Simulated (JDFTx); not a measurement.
PtS under changes of volume

One of the cells (18.672 Å³/atom); the others are scaled copies at fixed shape and fractional positions:

```
Pt S
1.0
     3.49446    0.00000    0.00000
     0.00000    3.49446    0.00000
     0.00000    0.00000    6.11629
Pt S
2 2
Direct
  0.00000 0.50000 0.00000
  0.50000 0.00000 0.50000
  0.00000 0.00000 0.25000
  0.00000 0.00000 0.75000
```

The cell comes from a database or a generator and needn't be the stable form of this composition.

- Program: JDFTx 1.7.0 (patched build)
- Functional: PBEsol
- Potentials or basis: PseudoDojo-SR-PBEsol-0.4.1-standard with smoothed tails
- Cutoff: 1143 eV
- Density cutoff: 9143 eV
- k mesh: 8 × 8 × 5
- Occupations: fermi-dirac, width 0.05 eV
- Spin: no spin polarisation

| volume (Å³/atom) | energy over the lowest point (meV/atom) | pressure (GPa) | gap on the mesh (eV) |
| --- | --- | --- | --- |
| 17.552 | 16.15 | 7.3 | 0.72 |
| 17.925 | 3.78 | 3.4 | 0.61 |
| 18.298 | 0.00 | -0.1 | 0.51 |
| 18.672 | 3.83 | -3.2 | 0.42 |
| 19.045 | ? | ? | ? |
| 19.419 | 30.86 | -8.2 | 0.25 |
| 19.792 | 52.57 | -10.3 | 0.17 |

**Question.** What does the run at 19.045 Å³/atom give?

**Answer.** Energy over the lowest point 14.37 meV/atom; pressure -5.9 GPa; gap on the mesh 0.33 eV.

Worked out: A Birch-Murnaghan fit of order 3 (a polynomial in V^(-2/3)) to the other rows has its minimum at 18.29 Å³/atom with B0 = V·E''(V) = 160 GPa and B' = 5.0 at fixed shape and positions, which overstates the stiffness. It gives 14.36 meV/atom at 19.045 Å³/atom, against the run's 14.37, and -dE/dV = -5.8 GPa, against -5.9. A parabola through the other rows of the gap, of slope -4.33 eV per unit of ln V (its deformation potential) there, gives 0.33 eV, against the run's 0.33.

Energies are extrapolated to zero smearing.

Caveats: spin-orbit coupling is left out, which moves the levels of the heavy elements; an odd mesh through Γ misses points on the zone boundary, where band edges often lie.

Cost: 7 timed runs behind this (PBEsol equation of state; inputs of 4 atoms) needed 4 to 5.6 min of wall time each (median 4.6 min), on one thread of Intel Xeon 6975P-C (Granite Rapids). Launch command: `jdftx -c 1 -i PtS.in -o PtS.out`. The hosts were shared with other jobs, which can slow a run.
